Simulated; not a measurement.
# TiW under changes of volume

One of the cells (16.055 Å³/atom); the others are scaled copies at fixed shape and fractional positions:

```
CELL_PARAMETERS angstrom
1.59373 -2.25463 0.00000
1.59373 2.25463 0.00000
0.00000 0.00000 4.46812
ATOMIC_POSITIONS crystal
W 0.50000 0.50000 0.50000
Ti 0.00000 0.00000 0.00000
```

The cell comes from a database or a generator and needn't be the stable form of this composition.

- Program: an electronic-structure code
- Functional: PBE0
- Potentials or basis: built-in PAW
- Cutoff: 420 eV (not typed: the program's choice for these potentials)
- k mesh: 6 × 6 × 4
- Occupations: fermi-dirac, width 0.05 eV
- Spin: no spin polarisation

| volume (Å³/atom) | energy over the lowest point (meV/atom) | pressure (GPa) |
| --- | --- | --- |
| 15.092 | ? | ? |
| 15.413 | 15.52 | 8.9 |
| 15.734 | 2.85 | 3.8 |
| 16.055 | 0.00 | -0.9 |
| 16.376 | 6.01 | -5.1 |
| 16.697 | 20.05 | -8.9 |
| 17.018 | 41.36 | -12.3 |

Question: What does the run at 15.092 Å³/atom give?

Answer: Energy over the lowest point 41.67 meV/atom; pressure 14.1 GPa.

Worked out: A Birch-Murnaghan fit of order 3 (a polynomial in V^(-2/3)) to the other rows has its minimum at 15.99 Å³/atom with B0 = V·E''(V) = 225 GPa and B' = 4.0 at fixed shape and positions, which overstates the stiffness. It gives 39.03 meV/atom at 15.092 Å³/atom, against the run's 41.67, and -dE/dV = 14.6 GPa, against 14.1.

Energies are extrapolated to zero smearing.

Caveats: all runs use coarse meshes; the PAW data sets come from PBE, with cores solved anew for the run's functional, which leaves a small shift of forces and pressure; the thresholds are loose for stress.

Cost: 7 timed runs behind this (PBE0 single point; inputs of 2 atoms) took 24 to 72 s of wall time each (median 40 s), on one NVIDIA H100 GPU, with 2 threads of AMD EPYC 7R13 (Zen 3). The hosts were shared, so the times are rough. The program was a development build.
